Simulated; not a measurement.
Level of theory: DFT PBEsol, scalar-relativistic, plane waves, PAW.

Structure of Nb₂O₅:

```xyz
7
Lattice="6.4341 -1.9102 0.0102 6.4341 1.9102 0.0102 -0.0519 0.0000 3.9580" Properties=species:S:1:pos:R:3 pbc="T T T"
Nb   10.9328    0.0000    3.7285
Nb    1.8835    0.0000    0.2499
O    10.9274    0.0000    1.9439
O     1.8889    0.0000    2.0345
O     0.0000    0.0000    0.0000
O     8.8125    0.0000    0.0288
O     4.0038    0.0000    3.9495
```

Settings: cutoff 420 eV, Γ-centred mesh 8×8×8 on the computed 7-atom cell, Gaussian smearing of 0.02 eV; no spin polarisation.

Levels along Γ–C | C2–Y2–Γ–M2–D | D2–A–Γ | L2–Γ–V2, in eV from a zero inside the gap, sorted by energy at each point. Points in fractions of the primitive reciprocal vectors: Γ (0.000 0.000 0.000), C (-0.272 0.272 0.000), C2 (-0.728 -0.272 0.000), Y2 (-0.500 -0.500 0.000), M2 (-0.500 -0.500 0.500), D (-0.729 -0.271 0.500), D2 (-0.271 0.271 0.500), A (0.000 0.000 0.500), L2 (-0.500 0.000 0.500), V2 (-0.500 0.000 0.000).
```
point k (1/Å, with 2π) band 25  band 26  band 27  band 28  band 29  band 30  band 31
    Γ             0.000    -2.26    -2.08    -2.03    -1.77     1.35     1.63     1.96
    -             0.128    -2.27    -2.02    -2.01    -1.81     1.43     1.71     1.96
    -             0.256    -2.27    -2.01    -1.97    -1.88     1.63     1.88     2.02
    -             0.384    -2.27    -2.01    -1.99    -1.94     1.80     1.90     2.22
    -             0.511    -2.27    -2.08    -1.97    -1.95     1.75     1.84     2.31
    -             0.639    -2.28    -2.11    -1.99    -1.99     1.76     1.77     2.50
    -             0.767    -2.28    -2.11    -2.05    -2.00     1.67     1.82     2.69
    C             0.895    -2.26    -2.11    -2.08    -2.00     1.57     1.80     2.84
   C2             0.895    -2.26    -2.11    -2.08    -2.00     1.57     1.80     2.84
    -             1.002    -2.25    -2.15    -2.05    -2.00     1.50     1.77     2.76
    -             1.109    -2.24    -2.19    -2.01    -1.99     1.46     1.76     2.69
    -             1.216    -2.25    -2.22    -1.98    -1.97     1.46     1.82     2.39
    -             1.323    -2.27    -2.24    -1.99    -1.93     1.49     1.77     2.26
    -             1.430    -2.31    -2.25    -2.01    -1.91     1.45     1.54     2.31
    -             1.538    -2.35    -2.26    -2.05    -1.89     1.19     1.62     2.04
   Y2             1.645    -2.32    -2.27    -2.06    -1.88     1.09     1.71     1.90
    -             1.714    -2.29    -2.27    -2.06    -1.88     1.10     1.72     1.89
    -             1.784    -2.27    -2.23    -2.07    -1.86     1.13     1.75     1.85
    -             1.854    -2.27    -2.17    -2.07    -1.84     1.17     1.80     1.81
    -             1.924    -2.26    -2.11    -2.08    -1.82     1.22     1.75     1.86
    -             1.993    -2.26    -2.08    -2.07    -1.79     1.28     1.70     1.91
    -             2.063    -2.26    -2.08    -2.04    -1.78     1.33     1.65     1.94
    Γ             2.133    -2.26    -2.08    -2.03    -1.77     1.35     1.63     1.96
    -             2.265    -2.33    -2.27    -2.00    -1.93     1.42     1.76     2.06
    -             2.398    -2.45    -2.38    -2.25    -1.87     1.63     2.09     2.33
    -             2.530    -2.47    -2.36    -2.35    -1.66     1.90     2.53     2.69
    -             2.663    -2.53    -2.39    -2.31    -1.45     2.13     2.97     3.07
    -             2.795    -2.58    -2.47    -2.25    -1.31     2.26     3.32     3.43
    -             2.928    -2.62    -2.57    -2.20    -1.24     2.31     3.54     3.69
   M2             3.060    -2.65    -2.63    -2.18    -1.22     2.32     3.61     3.78
    -             3.167    -2.72    -2.44    -2.09    -1.23     2.27     3.55     3.79
    -             3.275    -2.87    -2.17    -1.90    -1.23     2.12     3.37     3.77
    -             3.383    -2.93    -1.89    -1.69    -1.24     1.95     3.14     3.74
    -             3.490    -2.80    -1.66    -1.51    -1.25     1.84     3.04     3.74
    -             3.598    -2.79    -1.52    -1.37    -1.24     1.81     3.08     3.75
    -             3.705    -2.86    -1.49    -1.26    -1.19     1.84     3.20     3.77
    D             3.813    -2.96    -1.52    -1.21    -1.14     1.89     3.27     3.81
   D2             3.813    -2.96    -1.52    -1.21    -1.14     1.89     3.27     3.81
    -             3.940    -3.05    -1.60    -1.20    -1.11     1.91     3.24     3.86
    -             4.067    -2.95    -1.72    -1.27    -1.13     1.86     3.20     3.90
    -             4.195    -2.69    -1.88    -1.43    -1.16     1.82     3.21     3.93
    -             4.322    -2.64    -2.07    -1.68    -1.21     1.91     3.33     3.94
    -             4.450    -2.83    -2.31    -1.99    -1.24     2.18     3.53     3.94
    -             4.577    -2.65    -2.48    -2.26    -1.27     2.46     3.59     3.94
    A             4.705    -2.95    -2.46    -2.28    -1.28     2.57     3.58     3.94
    -             4.818    -2.94    -2.45    -2.28    -1.32     2.54     3.51     3.85
    -             4.931    -2.88    -2.42    -2.29    -1.42     2.44     3.27     3.58
    -             5.045    -2.77    -2.39    -2.31    -1.60     2.26     2.89     3.20
    -             5.158    -2.57    -2.38    -2.34    -1.81     1.99     2.45     2.77
    -             5.272    -2.44    -2.38    -2.27    -1.96     1.69     2.04     2.36
    -             5.385    -2.32    -2.26    -2.00    -1.94     1.45     1.74     2.06
    Γ             5.498    -2.26    -2.08    -2.03    -1.77     1.35     1.63     1.96
   L2             5.498    -2.68    -1.55    -1.24    -1.09     1.81     3.33     3.83
    -             5.665    -2.68    -1.59    -1.30    -1.14     1.80     3.27     3.75
    -             5.832    -2.66    -1.70    -1.48    -1.29     1.77     3.17     3.50
    -             5.998    -2.62    -1.88    -1.71    -1.51     1.78     3.09     3.20
    -             6.165    -2.66    -2.08    -1.93    -1.75     1.87     2.74     2.89
    -             6.332    -2.60    -2.25    -2.06    -1.93     1.79     2.29     2.37
    -             6.498    -2.38    -2.19    -1.99    -1.94     1.50     1.81     2.07
    Γ             6.665    -2.26    -2.08    -2.03    -1.77     1.35     1.63     1.96
    -             6.788    -2.27    -2.03    -2.02    -1.80     1.41     1.70     1.96
    -             6.910    -2.27    -2.02    -1.97    -1.87     1.56     1.90     1.99
    -             7.033    -2.27    -2.03    -1.98    -1.93     1.64     2.02     2.22
    -             7.155    -2.28    -2.07    -1.99    -1.96     1.61     1.87     2.42
    -             7.278    -2.28    -2.12    -2.00    -1.98     1.54     1.81     2.59
    -             7.400    -2.28    -2.13    -2.05    -1.98     1.49     1.83     2.69
   V2             7.523    -2.27    -2.13    -2.08    -1.98     1.47     1.84     2.74
```

Cost: 1 run of about 1.5 core-minutes, on AMD EPYC 9R45 (Zen 5) (shared hosts).